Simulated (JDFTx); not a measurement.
# InP (P6_3mc) in JDFTx: single point with LDA

Aim: the single point of InP with LDA.

Program: JDFTx 1.7.0 (patched build). These are calculated values, not measurements. Logs are shortened: lines on timing, memory, paths and dates and some standing lists are left out, and cuts for length are marked. The log counts tension as positive stress, the text compression.

## Step 1: Starting point

Symmetry: P6_3mc, No. 186, hexagonal system. Conventional cell: a = 4.168 Å, b = 4.168 Å, c = 6.840 Å, α = 90.00°, β = 90.00°, γ = 120.00°. In (site symmetry 3m) has 4 P at 2.55 to 2.56 Å as nearest neighbours. P (site symmetry 3m) has 4 In at 2.55 to 2.56 Å as nearest neighbours.

Measurements of this composition are mostly on another form, of space group No. 216.

## Step 2: Single point, LDA

Contents of InP.in:

```
include InP.lattice
coords-type Lattice
include InP.ionpos

ion-species pseudo/In.upf
ion-species pseudo/P.upf
elec-cutoff 35 280
elec-ex-corr lda-PW
kpoint-folding 7 7 4
elec-smearing Gauss 0.00091873305
elec-n-bands 25
electronic-SCF nIterations 100 energyDiffThreshold 1e-09
electronic-minimize nIterations 30 energyDiffThreshold 1e-7
converge-empty-states yes
forces-output-coords Cartesian

dump-name run.$VAR
dump End Ecomponents EigStats BandEigs Kpoints Forces Stress ElecDensity Dtot KEdensity
```

Contents of InP.lattice:

```
lattice \
    7.8765875919    -3.9382937958     0.0000000000 \
    0.0000000000     6.8213249496     0.0000000000 \
    0.0000000000     0.0000000000    12.9257079275
```

Contents of InP.ionpos:

```
ion In     0.3333333333     0.6666666667     0.0001962500 1
ion In     0.6666666667     0.3333333333     0.5001962500 1
ion P      0.3333333333     0.6666666667     0.3748047500 1
ion P      0.6666666667     0.3333333333     0.8748047500 1
```

Potentials or basis: PseudoDojo-SR-LDA-0.4.1-standard with smoothed tails.

Run with:

```bash
> jdftx -c 1 -i InP.in -o InP.out
```

Standard output:

```text
*************** JDFTx 1.7.0 (patched build) ***************

Input parsed successfully to the following command list (including defaults):
[... the input with its defaults ...]

---------- Setting up symmetries ----------

Found 24 point-group symmetries of the bravais lattice
Found 12 space-group symmetries with basis
Applied RMS atom displacement 4.54755e-10 bohrs to make symmetries exact.

---------- Initializing the Grid ----------
R =
[      7.87659     -3.93829            0  ]
[            0      6.82132            0  ]
[            0            0      12.9257  ]
unit cell volume = 694.482
G =
[   0.797704   0.460555         -0  ]
[          0   0.921109          0  ]
[          0         -0     0.4861  ]
Minimum fftbox size, Smin = [  60  60  100  ]
Chosen fftbox size, S = [  60  60  100  ]

---------- Initializing tighter grid for wavefunction operations ----------
R =
[      7.87659     -3.93829            0  ]
[            0      6.82132            0  ]
[            0            0      12.9257  ]
unit cell volume = 694.482
G =
[   0.797704   0.460555         -0  ]
[          0   0.921109          0  ]
[          0         -0     0.4861  ]
Minimum fftbox size, Smin = [  44  44  72  ]
Chosen fftbox size, S = [  48  48  72  ]

---------- Exchange Correlation functional ----------
Initalized Slater LDA exchange.
Initalized Perdew-Wang LDA correlation.

---------- Setting up pseudopotentials ----------
Width of ionic core gaussian charges (only for fluid interactions / plotting) set to 0

Reading pseudopotential file 'pseudo/In.upf':
  'In' pseudopotential, 'SLA  PW   NOGX NOGC' functional
  Generated using ONCVPSP code by D. R. Hamann
  13 valence electrons, 3 orbitals, 6 projectors, 1001 radial grid points, with lMax = 2
    4D    l: 2   occupation: 10.0   eigenvalue: -0.687856
    5S    l: 0   occupation:  2.0   eigenvalue: -0.311709
    5P    l: 1   occupation:  1.0   eigenvalue: -0.099150
  Core radius for overlap checks: 2.17 bohrs.

Reading pseudopotential file 'pseudo/P.upf':
  'P' pseudopotential, 'SLA  PW   NOGX NOGC' functional
  Generated using ONCVPSP code by D. R. Hamann
  5 valence electrons, 2 orbitals, 6 projectors, 1001 radial grid points, with lMax = 2
    3S    l: 0   occupation:  2.0   eigenvalue: -0.515099
    3P    l: 1   occupation:  3.0   eigenvalue: -0.205677
  Core radius for overlap checks: 1.66 bohrs.

Initialized 2 species with 4 total atoms.

Folded 1 k-points by 7x7x4 to 196 k-points.

---------- Setting up k-points, bands, fillings ----------
Adding inversion symmetry to k-mesh for non-inversion-symmetric unit cell.
Reduced to 24 k-points under symmetry.
Computing the number of bands and number of electrons
Calculating initial fillings.
nElectrons:  36.000000   nBands: 25   nStates: 24

----- Setting up reduced wavefunction bases (one per k-point) -----
average nbasis = 6869.566 , ideal nbasis = 6868.426

---------- Setting up ewald sum ----------
Optimum gaussian width for ewald sums = 2.804059 bohr.
Real space sum over 1089 unit cells with max indices [  5  5  4  ]
Reciprocal space sum over 2873 terms with max indices [  6  6  8  ]

---------- Allocating electronic variables ----------
Initializing wave functions:  linear combination of atomic orbitals
In pseudo-atom occupations:   s ( 2 )  p ( 1 )  d ( 10 )
P pseudo-atom occupations:   s ( 2 )  p ( 3 )
	FillingsUpdate:  mu: +0.277516595  nElectrons: 36.000000
LCAOMinimize: Iter:   0  F: -126.7110643402068462  |grad|_K:  2.599e-03  alpha:  1.000e+00
	FillingsUpdate:  mu: +0.254978307  nElectrons: 36.000000
LCAOMinimize: Iter:   1  F: -126.7395715087428698  |grad|_K:  7.171e-05  alpha:  4.620e-01  linmin: -2.495e-01  cgtest:  8.353e-01
LCAOMinimize: Encountered beta<0, resetting CG.
[... 5 lines of inner loops ...]
LCAOMinimize: Iter:   4  F: -126.7395982141681827  |grad|_K:  7.589e-08  alpha:  9.132e-01  linmin: -7.295e-04  cgtest: -5.845e-05
	FillingsUpdate:  mu: +0.254448992  nElectrons: 36.000000
LCAOMinimize: Iter:   5  F: -126.7395982142072057  |grad|_K:  2.975e-09  alpha:  8.044e-01  linmin:  9.066e-02  cgtest: -2.052e-01
LCAOMinimize: Converged (|Delta F|<1.000000e-06 for 2 iters).

-------- Electronic minimization -----------
Will mix electronic density at each iteration.
	FillingsUpdate:  mu: +0.254448992  nElectrons: 36.000000
	FillingsUpdate:  mu: +0.248329545  nElectrons: 36.000000
SCF: Cycle:  0   F: -126.812030476550746   dF: -7.243e-02   |Residual|: 6.301e-02   |deigs|: 3.125e-02
	FillingsUpdate:  mu: +0.249070755  nElectrons: 36.000000
SCF: Cycle:  1   F: -126.813869740165714   dF: -1.839e-03   |Residual|: 3.661e-02   |deigs|: 2.789e-03
	FillingsUpdate:  mu: +0.251444057  nElectrons: 36.000000
SCF: Cycle:  2   F: -126.814228174900009   dF: -3.584e-04   |Residual|: 6.204e-03   |deigs|: 2.807e-03
	FillingsUpdate:  mu: +0.251681793  nElectrons: 36.000000
SCF: Cycle:  3   F: -126.814252900661927   dF: -2.473e-05   |Residual|: 2.636e-03   |deigs|: 4.910e-04
	FillingsUpdate:  mu: +0.252157990  nElectrons: 36.000000
SCF: Cycle:  4   F: -126.814259900793374   dF: -7.000e-06   |Residual|: 1.012e-03   |deigs|: 6.447e-04
	FillingsUpdate:  mu: +0.252113183  nElectrons: 36.000000
SCF: Cycle:  5   F: -126.814261644513351   dF: -1.744e-06   |Residual|: 4.410e-04   |deigs|: 1.324e-04
	FillingsUpdate:  mu: +0.252193892  nElectrons: 36.000000
SCF: Cycle:  6   F: -126.814262669746597   dF: -1.025e-06   |Residual|: 1.025e-04   |deigs|: 7.668e-05
	FillingsUpdate:  mu: +0.252192043  nElectrons: 36.000000
SCF: Cycle:  7   F: -126.814263136321401   dF: -4.666e-07   |Residual|: 5.810e-05   |deigs|: 3.878e-05
	FillingsUpdate:  mu: +0.252196470  nElectrons: 36.000000
SCF: Cycle:  8   F: -126.814263527670363   dF: -3.913e-07   |Residual|: 5.607e-05   |deigs|: 6.057e-05
	FillingsUpdate:  mu: +0.252193395  nElectrons: 36.000000
SCF: Cycle:  9   F: -126.814263680675452   dF: -1.530e-07   |Residual|: 2.431e-05   |deigs|: 3.289e-05
	FillingsUpdate:  mu: +0.252193077  nElectrons: 36.000000
SCF: Cycle: 10   F: -126.814263790030608   dF: -1.094e-07   |Residual|: 1.823e-05   |deigs|: 4.790e-05
	FillingsUpdate:  mu: +0.252192598  nElectrons: 36.000000
SCF: Cycle: 11   F: -126.814263834154602   dF: -4.412e-08   |Residual|: 1.147e-05   |deigs|: 2.729e-05
	FillingsUpdate:  mu: +0.252191943  nElectrons: 36.000000
SCF: Cycle: 12   F: -126.814263861932602   dF: -2.778e-08   |Residual|: 2.731e-06   |deigs|: 2.538e-05
	FillingsUpdate:  mu: +0.252192132  nElectrons: 36.000000
SCF: Cycle: 13   F: -126.814263875463766   dF: -1.353e-08   |Residual|: 1.074e-06   |deigs|: 1.992e-05
	FillingsUpdate:  mu: +0.252192077  nElectrons: 36.000000
SCF: Cycle: 14   F: -126.814263887872855   dF: -1.241e-08   |Residual|: 1.406e-06   |deigs|: 2.207e-05
	FillingsUpdate:  mu: +0.252192103  nElectrons: 36.000000
SCF: Cycle: 15   F: -126.814263892234749   dF: -4.362e-09   |Residual|: 1.402e-06   |deigs|: 1.603e-05
	FillingsUpdate:  mu: +0.252192113  nElectrons: 36.000000
SCF: Cycle: 16   F: -126.814263895081140   dF: -2.846e-09   |Residual|: 1.337e-06   |deigs|: 3.212e-05
	FillingsUpdate:  mu: +0.252192076  nElectrons: 36.000000
SCF: Cycle: 17   F: -126.814263896300687   dF: -1.220e-09   |Residual|: 2.703e-06   |deigs|: 1.707e-05
	FillingsUpdate:  mu: +0.252192139  nElectrons: 36.000000
SCF: Cycle: 18   F: -126.814263897157829   dF: -8.571e-10   |Residual|: 1.307e-06   |deigs|: 1.862e-05
	FillingsUpdate:  mu: +0.252192154  nElectrons: 36.000000
SCF: Cycle: 19   F: -126.814263897505811   dF: -3.480e-10   |Residual|: 1.102e-06   |deigs|: 8.415e-06
SCF: Converged (|Delta E|<1.000000e-09 for 2 iters).

Setting wave functions to eigenvectors of Hamiltonian
Converging empty states (this may take a while):
EmptyStates: None of the convergence criteria satisfied.
|deigs|: 3.362e-04

# Stress tensor in Cartesian coordinates [Eh/a0^3]:
[  9.33762e-05            0            0  ]
[            0  9.33762e-05            0  ]
[            0            0  9.23795e-05  ]

# Ionic positions in lattice coordinates:
ion In   0.333333333333333   0.666666666666667   0.000196250000000 1
ion In   0.666666666666667   0.333333333333333   0.500196250000000 1
ion P   0.333333333333333   0.666666666666667   0.374804750000000 1
ion P   0.666666666666667   0.333333333333333   0.874804750000000 1

# Forces in Cartesian coordinates:
force In  -0.000000000000000   0.000000000000000  -0.000104655360294 1
force In   0.000000000000000  -0.000000000000000  -0.000104655360294 1
force P  -0.000000000000000   0.000000000000000   0.000104894897463 1
force P  -0.000000000000000   0.000000000000000   0.000104894897463 1

# Energy components:
   Eewald =      -88.9734516020774464
       EH =       37.1448706943445330
     Eloc =     -112.0357708426761008
      Enl =      -27.4412791214723555
      Exc =      -43.5377039885949415
 Exc_core =       19.6220190710950639
       KE =       88.4070518918757244
-------------------------------------
     Etot =     -126.8142638975055405
       TS =        0.0000000000002725
-------------------------------------
        F =     -126.8142638975058105

IonicMinimize: Iter:   0  F: -126.814263897505811  |grad|_K:  6.049e-05
IonicMinimize: Converged (|grad|_K<1.000000e-04).

#--- Lowdin population analysis ---
# oxidation-state In +0.273 +0.273
# oxidation-state P -0.238 -0.238

Dumping 'run.eigStats' ...
	eMin: -0.283848 at state 9 ( [ +0.000000 +0.428571 +0.000000 ] spin 0 )
	HOMO: +0.244363 at state 0 ( [ +0.000000 +0.000000 +0.000000 ] spin 0 )
	mu  : +0.252192
	LUMO: +0.259876 at state 0 ( [ +0.000000 +0.000000 +0.000000 ] spin 0 )
	eMax: +0.524070 at state 10 ( [ +0.000000 +0.428571 +0.250000 ] spin 0 )
	HOMO-LUMO gap: +0.015513
	Optical gap  : +0.015513 at state 0 ( [ +0.000000 +0.000000 +0.000000 ] spin 0 )
WARNING: the last solve of the electrons (or of bands or displaced states from it) ended unconverged.
Done!
```

Run time: 4.8 min. Hardware: 1 thread of Arm Neoverse V2, shared host; peak memory 0.33 GiB.

What came out:

| Quantity | Value |
| --- | --- |
| Free energy | -3450.7919 eV |
| Pressure | -2.7 GPa |
| Largest force | 0.005 eV/Å |
| Band gap on the k mesh | 0.42 eV, direct |
| Loewdin charges | In +0.27; P -0.24 e |

Forces in eV/Å, atoms in the order of the input:
```
In   0.000  0.000 -0.005
In   0.000  0.000 -0.005
P    0.000  0.000  0.005
P    0.000  0.000  0.005
```

Levels at points of the mesh, in eV from the valence-band top:
| k point | band 16 | band 17 | band 18 | band 19 | band 20 | band 21 |
| --- | --- | --- | --- | --- | --- | --- |
| (0.00, 0.00, 0.00) | -0.11 | 0.00 | 0.00 | 0.42 | 1.01 | 3.82 |
| (0.00, 0.00, 0.50) | -0.56 | -0.56 | -0.56 | 1.58 | 1.58 | 4.43 |

Caveat: the empty levels aren't tightly converged; spin-orbit coupling is left out, which moves the levels of the heavy elements.
